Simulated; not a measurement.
**CuF2 under changes of volume**

One of the cells (27.714 Å³/atom); the others are scaled copies at fixed shape and fractional positions:

```xyz
3
Lattice="-1.8664 1.8664 5.9669 1.8664 -1.8664 5.9669 1.8664 1.8664 -5.9669" Properties=species:S:1:pos:R:3 pbc="T T T"
Cu    0.0000    0.0000    0.0000
F     1.8664    0.0000    0.0000
F     0.0000    1.8664    0.0000
```

The cell comes from a database or a generator and needn't be the stable form of this composition.

* Program: an electronic-structure code
* Functional: r2SCAN
* Potentials or basis: built-in PAW
* Cutoff: 500 eV (not typed: the program's choice for these potentials)
* k mesh: 10 × 10 × 10
* Occupations: fermi-dirac, width 0.05 eV
* Spin: no spin polarisation

| volume (Å³/atom) | energy over the lowest point (meV/atom) | pressure (GPa) |
| --- | --- | --- |
| 26.051 | ? | ? |
| 26.605 | 0.68 | 0.7 |
| 27.160 | 0.00 | -0.3 |
| 27.714 | 2.60 | -1.2 |
| 28.268 | 8.11 | -2.0 |
| 28.823 | 16.22 | -2.7 |
| 29.377 | 26.64 | -3.3 |

Q: What does the run at 26.051 Å³/atom give?

A: Energy over the lowest point 5.04 meV/atom; pressure 1.8 GPa.

Worked out: A Birch-Murnaghan fit of order 3 (a polynomial in V^(-2/3)) to the other rows has its minimum at 26.99 Å³/atom with B0 = V·E''(V) = 48 GPa and B' = 4.6 at fixed shape and positions, which overstates the stiffness. It gives 5.03 meV/atom at 26.051 Å³/atom, against the run's 5.04, and -dE/dV = 1.8 GPa, against 1.8.

Energies are extrapolated to zero smearing.

Caveats: an odd number of electrons without spin polarisation forces a metal; a magnetic or distorted state may lie lower; the run has no spin polarisation; the PAW data sets come from PBE, with cores solved anew for the run's functional, which leaves a small shift of forces and pressure.

Timing: 7 timed runs behind this (r2SCAN single point; inputs of 3 atoms) needed 14 to 26 s of wall time each (median 15 s), on 2 threads of Arm Neoverse V1. Launch command: `dft run input.yaml --threads 2 --pin off --max-ram 5632MiB --backend cpu --events-out ev --progress --plain --runs-dir out`. The hosts were shared, and the program was a development build.
